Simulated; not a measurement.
# TlF (P1) in the unnamed code: convergence with scf convergence dr2 threshold

Aim: find how far scf convergence dr2 threshold must go before the results for TlF settle, at PBE. This setting moves, with any that are tied to it; all else stays.

All numbers are computed with the unnamed code; they aren't measurements. Logs are shortened: lines on timing, memory, paths and dates and some standing lists are left out, and cuts for length are marked.

## 1. The cell of the first run

The typed cell holds 2 atoms: a = 4.074 Å, b = 4.074 Å, c = 4.074 Å, α = 124.34°, β = 124.34°, γ = 82.63°.

The cell isn't the ideal one: atoms moved at random, drawn with an rms of 0.05 Å.

## 2. With scf convergence dr2 threshold 0.01

input.yaml

```yaml
crystal:
  lattice:
    - [-1.902, 1.902, 3.06]
    - [1.902, -1.902, 3.06]
    - [1.902, 1.902, -3.06]
  atoms:
    - { symbol: Tl, position: [0.017546, 0.007521, 0.007676] }
    - { symbol: F, position: [0.483639, 0.492137, -0.022355] }
hamiltonian:
  xc: pbe
  pseudopotentials: { kind: paw, source: jth }
kpoints:
  mp_grid: { grid: [6, 6, 7] }
scf:
  occupations: { method: cold, width: 0.1 }
  convergence: { dr2_threshold: 0.01 }
output:
  forces: true
  stress: true
  eigenvalues: true
```

Potentials or basis: JTH PAW.

The run is started by

```bash
$ dft run input.yaml --threads 2 --pin off --max-ram 5632MiB --backend cpu --events-out ev --progress --plain --runs-dir out
```

Wall time 59 s (2 threads of Intel Xeon at 2.50GHz (Skylake/Cascade Lake), shared host); peak memory 1 GiB.

Results:

* Free energy: -12193.7145 eV
* Pressure: 2.6 GPa
* Largest force: 0.079 eV/Å
* Band gap on the k mesh: 2.08 eV, indirect (least direct gap 2.09 eV)

## 3. With scf convergence dr2 threshold 0.001

input.yaml, as its differences from that of step 2:

```diff
@@ -15,3 +15,3 @@
   occupations: { method: cold, width: 0.1 }
-  convergence: { dr2_threshold: 0.01 }
+  convergence: { dr2_threshold: 0.001 }
 output:
```

Potentials or basis: JTH PAW.

The run is started by

```bash
$ dft run input.yaml --threads 2 --pin off --max-ram 5632MiB --backend cpu --events-out ev --progress --plain --runs-dir out
```

It took 58 s on 2 threads of Intel Xeon at 2.50GHz (Skylake/Cascade Lake), shared host; peak memory 1 GiB.

Results:

- Free energy: -12193.7145 eV
- Pressure: 2.6 GPa
- Largest force: 0.079 eV/Å
- Band gap on the k mesh: 2.08 eV, indirect (least direct gap 2.09 eV)

## 4. With scf convergence dr2 threshold 0.0001

input.yaml, as its differences from that of step 3:

```diff
@@ -15,3 +15,3 @@
   occupations: { method: cold, width: 0.1 }
-  convergence: { dr2_threshold: 0.001 }
+  convergence: { dr2_threshold: 0.0001 }
 output:
```

The run is started by

```bash
$ dft run input.yaml --threads 2 --pin off --max-ram 5632MiB --backend cpu --events-out ev --progress --plain --runs-dir out
```

It took 57 s on 2 threads of Intel Xeon at 2.50GHz (Skylake/Cascade Lake), shared host; peak memory 1 GiB.

What came out:

| Property | Result |
| --- | --- |
| Free energy | -12193.7147 eV |
| Pressure | 2.6 GPa |
| Largest force | 0.078 eV/Å |
| Band gap on the k mesh | 2.06 eV, indirect (least direct gap 2.07 eV) |

## 5. With scf convergence dr2 threshold 1e-05

input.yaml, as its differences from that of step 4:

```diff
@@ -15,3 +15,3 @@
   occupations: { method: cold, width: 0.1 }
-  convergence: { dr2_threshold: 0.0001 }
+  convergence: { dr2_threshold: 1.0e-05 }
 output:
```

The run is started by

```bash
$ dft run input.yaml --threads 2 --pin off --max-ram 5632MiB --backend cpu --events-out ev --progress --plain --runs-dir out
```

It took 55 s on 2 threads of Intel Xeon at 2.50GHz (Skylake/Cascade Lake), shared host; peak memory 1 GiB.

What came out:

- Free energy: -12193.7147 eV
- Pressure: 2.6 GPa
- Largest force: 0.078 eV/Å
- Band gap on the k mesh: 2.06 eV, indirect (least direct gap 2.07 eV)

## 6. With scf convergence dr2 threshold 1e-06

input.yaml, as its differences from that of step 5:

```diff
@@ -15,3 +15,3 @@
   occupations: { method: cold, width: 0.1 }
-  convergence: { dr2_threshold: 1.0e-05 }
+  convergence: { dr2_threshold: 1.0e-06 }
 output:
```

Potentials or basis: JTH PAW.

The run is started by

```bash
$ dft run input.yaml --threads 2 --pin off --max-ram 5632MiB --backend cpu --events-out ev --progress --plain --runs-dir out
```

Run time: 57 s. Hardware: 2 threads of Intel Xeon at 2.50GHz (Skylake/Cascade Lake), shared host; peak memory 1 GiB.

The run converged. Its results:

| Property | Result |
| --- | --- |
| Free energy | -12193.7147 eV |
| Pressure | 2.6 GPa |
| Largest force | 0.078 eV/Å |
| Band gap on the k mesh | 2.06 eV, indirect (least direct gap 2.07 eV) |

## 7. With scf convergence dr2 threshold 1e-07

input.yaml, as its differences from that of step 6:

```diff
@@ -15,3 +15,3 @@
   occupations: { method: cold, width: 0.1 }
-  convergence: { dr2_threshold: 1.0e-06 }
+  convergence: { dr2_threshold: 1.0e-07 }
 output:
```

The run is started by

```bash
$ dft run input.yaml --threads 2 --pin off --max-ram 5632MiB --backend cpu --events-out ev --progress --plain --runs-dir out
```

Wall time 51 s (2 threads of Intel Xeon at 2.50GHz (Skylake/Cascade Lake), shared host); peak memory 1 GiB.

The run converged. Its results:

| Property | Result |
| --- | --- |
| Free energy | -12193.7147 eV |
| Pressure | 2.6 GPa |
| Largest force | 0.077 eV/Å |
| Band gap on the k mesh | 2.06 eV, indirect (least direct gap 2.07 eV) |

## 8. With scf convergence dr2 threshold 1e-09

input.yaml, as its differences from that of step 7:

```diff
@@ -15,3 +15,3 @@
   occupations: { method: cold, width: 0.1 }
-  convergence: { dr2_threshold: 1.0e-07 }
+  convergence: { dr2_threshold: 1.0e-09 }
 output:
```

The run is started by

```bash
$ dft run input.yaml --threads 2 --pin off --max-ram 5632MiB --backend cpu --events-out ev --progress --plain --runs-dir out
```

It took 56 s on 2 threads of Intel Xeon at 2.50GHz (Skylake/Cascade Lake), shared host; peak memory 1 GiB.

The run converged. Its results:

| Property | Result |
| --- | --- |
| Free energy | -12193.7147 eV |
| Pressure | 2.6 GPa |
| Largest force | 0.077 eV/Å |
| Band gap on the k mesh | 2.06 eV, indirect (least direct gap 2.07 eV) |

## 9. With scf convergence dr2 threshold 1e-11

input.yaml, as its differences from that of step 8:

```diff
@@ -15,3 +15,3 @@
   occupations: { method: cold, width: 0.1 }
-  convergence: { dr2_threshold: 1.0e-09 }
+  convergence: { dr2_threshold: 1.0e-11 }
 output:
```

Potentials or basis: JTH PAW.

The run is started by

```bash
$ dft run input.yaml --threads 2 --pin off --max-ram 5632MiB --backend cpu --events-out ev --progress --plain --runs-dir out
```

Log:

```text
Warning: the checks of this Tl dataset prove no rule for summing its radial tables, as where they were carried onto another mesh than they were made on, and Gregory's rule is taken, under which a leading mesh point left out moves its sums only by what lay on the interval it spanned. That does not make them correct, and they differ from Quantum ESPRESSO's on this file; a re-export a fraction of a mesh step off can move them. hamiltonian.pseudopotentials.radial_quadrature: simpson_from_first_knot sums it by `pw.x`'s rule; on a PAW file no value gives `pw.x`'s numbers. What more to know: hamiltonian.pseudopotentials.radial_quadrature, in the input reference
Warning: the checks of this F dataset prove no rule for summing its radial tables, as where they were carried onto another mesh than they were made on, and Gregory's rule is taken, under which a leading mesh point left out moves its sums only by what lay on the interval it spanned. That does not make them correct, and they differ from Quantum ESPRESSO's on this file; a re-export a fraction of a mesh step off can move them. hamiltonian.pseudopotentials.radial_quadrature: simpson_from_first_knot sums it by `pw.x`'s rule; on a PAW file no value gives `pw.x`'s numbers. What more to know: hamiltonian.pseudopotentials.radial_quadrature, in the input reference
Warning: RAYON_NUM_THREADS=2 ignored (pool sized by the plan → 2); use --threads N
Engine: dft, x86_64-unknown-linux-gnu
Pseudopotentials: kind: paw
Pseudopotential: Tl, paw, valence charge 13, recommended cutoff 1800 eV (normal), Tl.paw
Pseudopotential: F, paw, valence charge 7, recommended cutoff 1500 eV (normal), F.paw
Functional definition: PBE
  parameter kappa = 0.804
  parameter beta = 0.06672455060314922
  exchange = pbe_x(kappa = kappa, mu = beta*pi^2/3)
  correlation = pbe_c(beta = beta)
Crystal: 2 atoms, lattice volume = 44.279 Å³
Basis set: ecut = 1800 eV, 7681 PW (Γ), exchange–correlation on 120×120×120 points (8 copies of the dense FFT grid, shifted against one another)
Bands: 14, of which v1, the nominal top of the filled ones, is band 10 counted from 1 (9 counted from 0)
Symmetry: 1 space group operations
Space group: P1 (ITA 1), of the structure as read, at distance tolerance 3.5e-5 Å
k-points: 128 of 252 (time reversal used)
Non-local potential: Tl, projectors of the file, l = 0: 2, l = 1: 2, l = 2: 2
Non-local potential: F, projectors of the file, l = 0: 2, l = 1: 2
PAW form: soft (Blöchl's): semilocal exchange-correlation on the pseudo side does not see the compensation charge
PAW one-centre angular grid: Tl, 590 points (default); XC on 64 Gauss nodes
PAW one-centre angular grid: F, 110 points (default); XC on 64 Gauss nodes
Initial density: superposition of atomic densities (chi_scale 0.1, normalization cell, long waves kept (reshape's long-wave potential 0.01 eV rms))
Initial wavefunctions: pseudopotential atomic-orbital guess
Functional: x = pbe(κ = 0.804, μ = 0.2195149727645171), c = pbe(β = 0.06672455060314922)
SCF iter   1: F=—  HF=-12197.682313 eV  |F-HF|=—  |Δ(HF+E_count)|=         —  Δρ=2.22e-1  dr2=2.09e1  ethr=3.10e-3  ⟨swp⟩=9.5  Hψ=15088  notcnv=0
preconditioner: auto → none  [insulator: Δε(μ)=0.410 eV  Ē_g=15.689 eV  σ=0.100 eV  W_gap=1.00  n_scr=14 (ndim 8)  ℏωp=25.0 eV  f_vac=0.000  D(μ)=-0.00/eV (n_scr^D=0)  ε∞_Penn≈3.5]
SCF iter   2: F=—  HF=-12194.408933 eV  |F-HF|=—  |Δ(HF+E_count)|=    3.28e0  S|Δr|=   3.10e-3  Δρ=9.20e-2  dr2=3.59e0  ethr=3.10e-3  ⟨swp⟩=3.6  Hψ=5214  notcnv=0
SCF iter   3: F=—  HF=-12193.742378 eV  |F-HF|=—  |Δ(HF+E_count)|=   6.67e-1  S|Δr|=   3.34e-6  Δρ=1.84e-2  dr2=1.73e-1  ethr=3.10e-3  ⟨swp⟩=3.4  Hψ=5117  notcnv=0
SCF iter   4: F=—  HF=-12193.714661 eV  |F-HF|=—  |Δ(HF+E_count)|=   2.77e-2  S|Δr|=    0.00e0  Δρ=1.56e-3  dr2=9.34e-4  ethr=8.63e-4  ⟨swp⟩=2.2  Hψ=3392  notcnv=0
SCF iter   5: F=—  HF=-12193.714746 eV  |F-HF|=—  |Δ(HF+E_count)|=   8.44e-5  S|Δr|=    0.00e0  Δρ=8.35e-4  dr2=2.98e-4  ethr=4.67e-6  ⟨swp⟩=2.6  Hψ=3089  notcnv=0
SCF iter   6: F=—  HF=-12193.714695 eV  |F-HF|=—  |Δ(HF+E_count)|=   5.08e-5  S|Δr|=    0.00e0  Δρ=1.33e-4  dr2=4.25e-6  ethr=1.49e-6  ⟨swp⟩=2.1  Hψ=2218  notcnv=0
SCF iter   7: F=—  HF=-12193.714701 eV  |F-HF|=—  |Δ(HF+E_count)|=   6.05e-6  S|Δr|=    0.00e0  Δρ=2.35e-5  dr2=2.86e-7  ethr=2.12e-8  ⟨swp⟩=2.0  Hψ=3065  notcnv=0
SCF iter   8: F=—  HF=-12193.714692 eV  |F-HF|=—  |Δ(HF+E_count)|=   9.21e-6  S|Δr|=    0.00e0  Δρ=1.01e-5  dr2=5.50e-8  ethr=1.43e-9  ⟨swp⟩=2.9  Hψ=2988  notcnv=0
SCF iter   9: F=—  HF=-12193.714692 eV  |F-HF|=—  |Δ(HF+E_count)|=   1.32e-8  S|Δr|=    0.00e0  Δρ=2.29e-6  dr2=3.08e-9  ethr=2.75e-10  ⟨swp⟩=2.4  Hψ=2885  notcnv=0
SCF iter  10: F=—  HF=-12193.714692 eV  |F-HF|=—  |Δ(HF+E_count)|=  8.11e-10  S|Δr|=    0.00e0  Δρ=1.86e-7  dr2=1.86e-11  ethr=1.54e-11  ⟨swp⟩=2.1  Hψ=2243  notcnv=0
SCF iter  11: F=-12193.714692 eV  HF=-12193.714692 eV  |F-HF|=1.82e-12  |Δ(HF+E_count)|=  7.28e-12  S|Δr|=    0.00e0  Δρ=6.61e-8  dr2=1.77e-12  ethr=1.00e-12  ⟨swp⟩=10.0  Hψ=12868  notcnv=0
SCF 1 converged in 11 iterations: F = -12193.714692 eV  dr2 = 1.77e-12
SCF converged after 11 iterations
Stability not checked: this state was not tested for a lower state beside it, because cold or Methfessel-Paxton smearing, or corrected tetrahedra, fill the levels in a way that the test cannot read (fill_not_monotonic; see scf.lower_state_search)
Free energy (F): -12193.714692 eV
Harris-Foulkes:  -12193.714692 eV  (|F-HF|=1.82e-12)
Internal energy: -12193.714692 eV  (E = F + TS)
E sigma→0 (E₀):  -12193.714692 eV
Fermi energy:    6.003772 eV
Step filling:    the computed levels leave a gap of 2.0616 eV = 20.6 smearing widths at the electron count; against every level under it full and every level over it empty, smearing changes F+E_penalty+E_count by +6.01e-51 meV and its σ→0 estimate by -1.19e-47 meV
--- Per-component energies (eV) ---
  E_band       = -60.537404
  E_kinetic    = 399.682768
  E_local      = -1986.778410  (includes V_loc(G=0)·N_el)
  E_nonlocal   = 961.934198
  E_hartree    = 657.504681
  E_xc         = -157.981637
  E_vxc        = -185.735429  (∫ρ·V_xc dr)
  E_paw        = -10540.888572  (= ΣΔE_a)
  E_vpaw       = -564.649855  (= ΣTr[D̂ρ^β])
  E_aug_tail   = -0.000036  (compensation charges beyond the density's cutoff)
  E_ewald      = -1527.187683
  E_smearing   = 0.000000  (= −TS)
  E_closure    = -0.000000  (closes the sum)
  Σ components = -12193.714692   (vs F -12193.714692, Δ=0.00e0)
--- Forces (eV/Å), atoms counted from 1 ---
  atom   1  Tl    -0.01805638    -0.07176523     0.02279635
  atom   2  F      0.01805587     0.07176593    -0.02279780
  max |Σ_I F_I| component: 1.45e-6 eV/Å
--- Stress (GPa, compression-positive) ---
        4.037046       0.060669       0.000076
        0.060669       4.024304       0.000152
        0.000076       0.000152      -0.382602
  P = ⅓ Tr σ = 2.5596 GPa (25.596 kbar)
--- Band table (eV; the first three rows and the last of 128) ---
  k-point 0: bands = ["-16.1837", "-4.6372", "-4.5915", "-4.5893", "-4.5708", "-4.4154", "0.0420", "2.2205", "2.2332", "2.4905", "13.4886", "15.0679", "15.1193", "17.2526"]
  k-point 1: bands = ["-16.1635", "-4.6124", "-4.5892", "-4.5825", "-4.5729", "-4.4553", "-0.1043", "2.1608", "2.4696", "2.9809", "12.6904", "12.7736", "13.8067", "15.6059"]
  k-point 2: bands = ["-16.1297", "-4.6603", "-4.5874", "-4.5305", "-4.4658", "-4.4437", "0.0992", "1.9644", "2.3750", "3.7753", "10.0077", "11.7392", "12.5110", "14.3029"]
  k-point 127: bands = ["-16.1346", "-4.6856", "-4.5351", "-4.4678", "-4.4546", "-4.3934", "1.3437", "1.5402", "1.9950", "2.7958", "8.1478", "12.0562", "12.3736", "15.4142"]
```

Run time: 63 s. Hardware: 2 threads of Intel Xeon at 2.50GHz (Skylake/Cascade Lake), shared host; peak memory 1 GiB.

What came out:

- Free energy: -12193.7147 eV
- Pressure: 2.6 GPa
- Largest force: 0.077 eV/Å
- Band gap on the k mesh: 2.06 eV, indirect (least direct gap 2.07 eV)

## 10. The series at a glance

| scf convergence dr2 threshold | energy less the tightest run, at zero smearing (meV/atom) | gap on the mesh (eV) | SCF cycles | CPU time (s) | peak memory (GiB) |
| --- | --- | --- | --- | --- | --- |
| 0.01 | 0.09 | 2.077 | 5 | 120 | 1 |
| 0.001 | 0.09 | 2.077 | 5 | 110 | 1 |
| 0.0001 | 0.00 | 2.063 | 6 | 110 | 1 |
| 1e-05 | 0.00 | 2.063 | 6 | 110 | 1 |
| 1e-06 | 0.00 | 2.062 | 7 | 110 | 1 |
| 1e-07 | 0.00 | 2.062 | 8 | 100 | 1 |
| 1e-09 | 0.00 | 2.062 | 10 | 110 | 1 |
| 1e-11 | 0.00 | 2.062 | 11 | 120 | 1 |

Against the tightest run, the energy stays within 1 meV/atom from 0.01 on; the gap on the mesh stays within 0.01 eV from 0.0001 on. The tightest run that finished is the yardstick and may itself not be fully converged.

Caveats: odd divisions of the mesh miss points on the zone boundary, where band edges often lie, so the gap on the mesh can be too wide; spin-orbit coupling is left out, which as a rule narrows the gap of such compounds by several tenths of an eV.
